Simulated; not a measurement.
**P: the effect of functional**

P:

```xyz
2
Lattice="1.7257 0.9963 3.1297 -1.7257 0.9963 3.1297 0.0000 -1.9927 3.1297" Properties=species:S:1:pos:R:3 pbc="T T T"
P     0.0000    0.0000    7.2570
P     0.0000    0.0000    2.1321
```

This isn't the form of P at room conditions, which is orthorhombic.

Alike in all runs:

```yaml
Program: an electronic-structure code
Task: band structure
Potentials_or_basis: all-electron LAPW, scalar-relativistic
Basis_error_allowed: 0.001 eV/atom
k_mesh: 9 × 9 × 9
Occupations: fermi-dirac, width 0.05 eV
Spin: no spin polarisation
```

Task: One run gave: pressure -1.8 GPa; largest force 0.26 eV/Å. Which functional did it use?
A. r2SCAN
B. LDA
C. PBEsol

Result: C.

| functional | cutoff | pressure (GPa) | largest force (eV/Å) |
| --- | --- | --- | --- |
| PBEsol | 220 eV (chosen from the basis error) | -1.8 | 0.26 |
| LDA | 221 eV (chosen from the basis error) | -3.0 | 0.19 |
| r2SCAN | 219 eV (chosen from the basis error) | 0.7 | 0.03 |

Wall time of the runs with 2 atoms in the input: LDA band structure, 8.6 s; PBEsol band structure, 8.7 s; r2SCAN band structure, 9.7 s. They ran on one thread of Arm Neoverse V2. The times give a sense of scale, and aren't a controlled comparison. The hosts were shared with other jobs. The program was a development build.
